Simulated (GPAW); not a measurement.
Runs of GPAW 26.7.0 on GaSb. It takes space group F-43m (No. 216, cubic). The conventional cell has a = 6.118 Å, b = 6.118 Å, c = 6.118 Å, α = 90.00°, β = 90.00°, γ = 90.00°. Around Sb (site symmetry -43m) lie 4 Ga at 2.65 Å. Ga (site symmetry -43m) has 4 Sb at 2.65 Å as nearest neighbours. 

| cell | target pressure | gap on the mesh (eV) | pressure (GPa) |
| --- | --- | --- | --- |
| relaxed to 10 GPa | 10 GPa | 0.63 | 10.0 |
| relaxed to 2 GPa | 2 GPa | (b) | 2.0 |
| relaxed to 5 GPa | 5 GPa | 0.57 | 5.0 |
| relaxed to 20 GPa | 20 GPa | 0.45 | 20.0 |
| relaxed to 30 GPa | 30 GPa | 0.29 | 30.0 |
| relaxed | - | (a) | -0.1 |

Alike in all rows: task relaxation of cell and atoms; level PBEsol; potentials or basis PAW data sets generated in the run's folder for this functional, pw; no spin polarisation; k mesh 8 × 8 × 8; cutoff (eV) 600; smearing fermi-dirac 0.05 eV.

**Question.** Fill in the values left out.

**Answer.** (a) none; (b) 0.31.

Caveats: the real-space grid changes only in steps as the cell moves; spin-orbit coupling is left out, which moves the levels of the heavy elements (some runs).

A k mesh can miss the band edges, and the runs leave out spin-orbit coupling on Ga, Sb.

Run times: 6 timed runs behind this (PBEsol cell relaxation; inputs of 2 atoms) needed 51 s to 2.7 min of wall time each (median 2.2 min), on one thread of Intel Xeon at 2.5 GHz (Skylake/Cascade Lake). The hosts were shared with other jobs.
